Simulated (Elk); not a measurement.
## Where the states of Cs$_{3}$Bi lie

```xyz
4
Lattice="0.0000 4.6966 4.6966 4.6966 0.0000 4.6966 4.6966 4.6966 0.0000" Properties=species:S:1:pos:R:3 pbc="T T T"
Cs    2.3483    2.3483    2.3483
Cs    7.0449    7.0449    7.0449
Cs    4.6966    4.6966    4.6966
Bi    0.0000    0.0000    0.0000
```

The cell is the one relaxed in the Materials Project (mp-635413), not relaxed further here; entries there can be hypothetical.

No spin–orbit coupling, which matters for the heavy atoms here.

These are results of DFT, PBE, all-electron APW+lo, Dirac cores, scalar-relativistic bands (Elk 11.2.3 with local patches), not measurements.

Settings: a Γ-centred 6×6×6 k mesh, Fermi–Dirac smearing of 0.0272 eV, R·Kmax = 8 on the mean sphere radius, lmax = 10, no spin polarisation; Elk's stock basis has no local orbital for empty d or f shells, so empty levels can lie too high; no run of a second program bears this one out, and levels, gaps and moments can depend on Elk's basis and start.

Problem. Which of the resolved shells contributes most in the top eV of the valence band?

Solution. Bi p, with 30 % of all states there; Cs d follows with 3 %.

Problem. Tabulate the density of states.

Solution. States per eV and cell, averaged over 0.6 eV, from -1.5 to 3.5 eV, with energies (bin centres) from the valence-band top; empty bins are left out. The partial columns, the largest 4 alone, are parts inside the muffin-tin spheres by angular momentum, or the part between the spheres (interstitial), summed over atoms of an element.
```json
{"E (eV)": "-1.3", "total": "0.43", "interstitial": "0.29", "Cs d": "0.01", "Bi p": "0.10", "Cs p": "0.01"}
{"E (eV)": "-0.7", "total": "5.10", "interstitial": "3.29", "Cs d": "0.14", "Bi p": "1.40", "Cs p": "0.14"}
{"E (eV)": "-0.1", "total": "4.85", "interstitial": "2.93", "Cs d": "0.17", "Bi p": "1.56", "Cs p": "0.16"}
{"E (eV)": "0.4", "total": "0.01", "interstitial": "0.01", "Cs d": "0.00", "Bi p": "0.00", "Cs p": "0.00"}
{"E (eV)": "1.0", "total": "0.31", "interstitial": "0.23", "Cs d": "0.03", "Bi p": "0.01", "Cs p": "0.01"}
{"E (eV)": "1.6", "total": "4.62", "interstitial": "3.42", "Cs d": "0.71", "Bi p": "0.11", "Cs p": "0.11"}
{"E (eV)": "2.2", "total": "6.49", "interstitial": "4.60", "Cs d": "1.32", "Bi p": "0.15", "Cs p": "0.16"}
{"E (eV)": "2.8", "total": "7.57", "interstitial": "5.08", "Cs d": "1.92", "Bi p": "0.14", "Cs p": "0.26"}
{"E (eV)": "3.3", "total": "5.16", "interstitial": "3.46", "Cs d": "1.18", "Bi p": "0.17", "Cs p": "0.22"}
```

The Elk run behind this (4 atoms in its input) needed 2.3 min on one thread (processor not recorded).
